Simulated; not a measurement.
A relaxation computed with an electronic-structure code, from input to last step.

```yaml
crystal:
  lattice:
    - [4.0239509933, -2.4019663372, 0.0]
    - [4.0239509933, 2.4019663372, 0.0]
    - [0.0, 0.0, 4.2569968505]
  atoms:
    - { symbol: B, position: [0.9874225635, 0.6794152871, 0.5675332706] }
    - { symbol: B, position: [0.0125774365, 0.3205847129, 0.0675332706] }
    - { symbol: B, position: [0.6794152871, 0.9874225635, 0.0675332706] }
    - { symbol: B, position: [0.3205847129, 0.0125774365, 0.5675332706] }
    - { symbol: O, position: [0.2251452737, 0.7748547263, 0.5111232473] }
    - { symbol: O, position: [0.7748547263, 0.2251452737, 0.0111232473] }
    - { symbol: O, position: [0.0899019827, 0.3430748159, 0.4132051059] }
    - { symbol: O, position: [0.9100980173, 0.6569251841, 0.9132051059] }
    - { symbol: O, position: [0.3430748159, 0.0899019827, 0.9132051059] }
    - { symbol: O, position: [0.6569251841, 0.9100980173, 0.4132051059] }
basis:
  ecutwfc: 420
kpoints:
  mp_grid: { grid: [6, 6, 6] }
hamiltonian:
  xc: pbesol
scf:
  occupations: { method: gaussian, width: 0.02 }
output:
  forces: true
  stress: true
  eigenvalues: true
  write_density: true
  write_potential: true
  elf: true
  volumetric_format: npy
relax:
  adjacent_minimum: "off"
  f_tol: 0.01
  max_steps: 30
  cell: { stress_tol: 0.1, fix: [volume] }
```

```bash
dft run input.yaml --threads 2 --pin off --max-ram 5120MiB --backend cpu --events-out ev --progress --plain --runs-dir out
```

Computed with DFT PBEsol, scalar-relativistic, plane waves, PAW.

The volume is held at 1.1 times that of the relaxed cell.

Of 7 frames 6 are shown, positions in Å and forces in eV/Å; the SCF threshold varies from step to step. Steps run on the plane waves of an earlier cell, with a Pulay correction in the pressure. The basis is chosen afresh for the last frame, the zero of the energies, and at times for earlier ones too; energy and pressure step there, also at an unchanged geometry.

```xyz
10
Lattice="4.0240 -2.4020 0.0000 4.0240 2.4020 0.0000 0.0000 0.0000 4.2570" Properties=species:S:1:pos:R:3:forces:R:3 pbc="T T T" step=1 free_energy_over_end_meV_per_atom=2.81 pressure_GPa=-17.28
B     6.7073   -0.7398    2.4160    0.2230   -0.0249   -0.0169
B     1.3406    0.7398    0.2875   -0.2230    0.0249   -0.0169
B     6.7073    0.7398    0.2875    0.2230    0.0249   -0.0169
B     1.3406   -0.7398    2.4160   -0.2230   -0.0249   -0.0169
O     4.0240    1.3204    2.1759    0.0000    0.3060    0.1940
O     4.0240   -1.3204    0.0474    0.0000   -0.3060    0.1940
O     1.7423    0.6081    1.7590    0.0467   -0.0482   -0.0801
O     6.3056   -0.6081    3.8875   -0.0467    0.0482   -0.0801
O     1.7423   -0.6081    3.8875    0.0467    0.0482   -0.0801
O     6.3056    0.6081    1.7590   -0.0467   -0.0482   -0.0801
10
Lattice="4.0087 -2.4096 0.0000 4.0087 2.4096 0.0000 0.0000 0.0000 4.2597" Properties=species:S:1:pos:R:3:forces:R:3 pbc="T T T" step=2 free_energy_over_end_meV_per_atom=1.31 pressure_GPa=-16.28
B     6.6786   -0.7343    2.4178    0.1447   -0.0412   -0.0096
B     1.3388    0.7343    0.2880   -0.1447    0.0412   -0.0096
B     6.6786    0.7343    0.2880    0.1447    0.0412   -0.0096
B     1.3388   -0.7343    2.4178   -0.1447   -0.0412   -0.0096
O     4.0087    1.3439    2.1836    0.0000    0.2198    0.1448
O     4.0087   -1.3439    0.0537    0.0000   -0.2198    0.1448
O     1.7459    0.6086    1.7567    0.0140   -0.0523   -0.0628
O     6.2715   -0.6086    3.8865   -0.0140    0.0523   -0.0628
O     1.7459   -0.6086    3.8865    0.0140    0.0523   -0.0628
O     6.2715    0.6086    1.7567   -0.0140   -0.0523   -0.0628
10
Lattice="4.0062 -2.4133 0.0000 4.0062 2.4133 0.0000 0.0000 0.0000 4.2557" Properties=species:S:1:pos:R:3:forces:R:3 pbc="T T T" step=3 free_energy_over_end_meV_per_atom=0.18 pressure_GPa=-14.86
B     6.6738   -0.7275    2.4159   -0.0265   -0.0399   -0.0072
B     1.3387    0.7275    0.2881    0.0265    0.0399   -0.0072
B     6.6738    0.7275    0.2881   -0.0265    0.0399   -0.0072
B     1.3387   -0.7275    2.4159    0.0265   -0.0399   -0.0072
O     4.0062    1.3748    2.1952    0.0000    0.0640    0.0587
O     4.0062   -1.3748    0.0673    0.0000   -0.0640    0.0587
O     1.7613    0.6036    1.7478   -0.0174   -0.0084   -0.0222
O     6.2512   -0.6036    3.8757    0.0174    0.0084   -0.0222
O     1.7613   -0.6036    3.8757   -0.0174    0.0084   -0.0222
O     6.2512    0.6036    1.7478    0.0174   -0.0084   -0.0222
10
Lattice="4.0105 -2.4106 0.0000 4.0105 2.4106 0.0000 0.0000 0.0000 4.2561" Properties=species:S:1:pos:R:3:forces:R:3 pbc="T T T" step=4 free_energy_over_end_meV_per_atom=0.16 pressure_GPa=-14.46
B     6.6747   -0.7283    2.4138    0.1545    0.0004    0.0046
B     1.3462    0.7283    0.2858   -0.1545   -0.0004    0.0046
B     6.6747    0.7283    0.2858    0.1545   -0.0004    0.0046
B     1.3462   -0.7283    2.4138   -0.1545    0.0004    0.0046
O     4.0105    1.3883    2.2082    0.0000   -0.0257   -0.0030
O     4.0105   -1.3883    0.0801    0.0000    0.0257   -0.0030
O     1.7702    0.6008    1.7439    0.0339    0.0159   -0.0030
O     6.2507   -0.6008    3.8719   -0.0339   -0.0159   -0.0030
O     1.7702   -0.6008    3.8719    0.0339   -0.0159   -0.0030
O     6.2507    0.6008    1.7439   -0.0339    0.0159   -0.0030
10
Lattice="4.0115 -2.4108 0.0000 4.0115 2.4108 0.0000 0.0000 0.0000 4.2546" Properties=species:S:1:pos:R:3:forces:R:3 pbc="T T T" step=5 free_energy_over_end_meV_per_atom=0.03 pressure_GPa=-14.48
B     6.6811   -0.7289    2.4138   -0.0184    0.0053    0.0060
B     1.3418    0.7289    0.2866    0.0184   -0.0053    0.0060
B     6.6811    0.7289    0.2866   -0.0184   -0.0053    0.0060
B     1.3418   -0.7289    2.4138    0.0184    0.0053    0.0060
O     4.0115    1.3826    2.2044    0.0000   -0.0078   -0.0031
O     4.0115   -1.3826    0.0772    0.0000    0.0078   -0.0031
O     1.7687    0.6010    1.7439   -0.0015    0.0030   -0.0044
O     6.2542   -0.6010    3.8711    0.0015   -0.0030   -0.0044
O     1.7687   -0.6010    3.8711   -0.0015   -0.0030   -0.0044
O     6.2542    0.6010    1.7439    0.0015    0.0030   -0.0044
10
Lattice="4.0105 -2.4114 0.0000 4.0105 2.4114 0.0000 0.0000 0.0000 4.2545" Properties=species:S:1:pos:R:3:forces:R:3 pbc="T T T" step=7 free_energy_over_end_meV_per_atom=0.00 pressure_GPa=-14.50
B     6.6790   -0.7287    2.4141    0.0031   -0.0021   -0.0039
B     1.3420    0.7287    0.2869   -0.0031    0.0021   -0.0039
B     6.6790    0.7287    0.2869    0.0031    0.0021   -0.0039
B     1.3420   -0.7287    2.4141   -0.0031   -0.0021   -0.0039
O     4.0105    1.3826    2.2041    0.0000    0.0007   -0.0006
O     4.0105   -1.3826    0.0769    0.0000   -0.0007   -0.0006
O     1.7681    0.6014    1.7437    0.0035    0.0012    0.0042
O     6.2529   -0.6014    3.8709   -0.0035   -0.0012    0.0042
O     1.7681   -0.6014    3.8709    0.0035   -0.0012    0.0042
O     6.2529    0.6014    1.7437   -0.0035    0.0012    0.0042
```

The run took 68 s on 2 threads of Intel(R) Xeon(R) Platinum 8259CL CPU @ 2.50GHz (Skylake/Cascade Lake) (shared host), peak memory 0.47 GiB.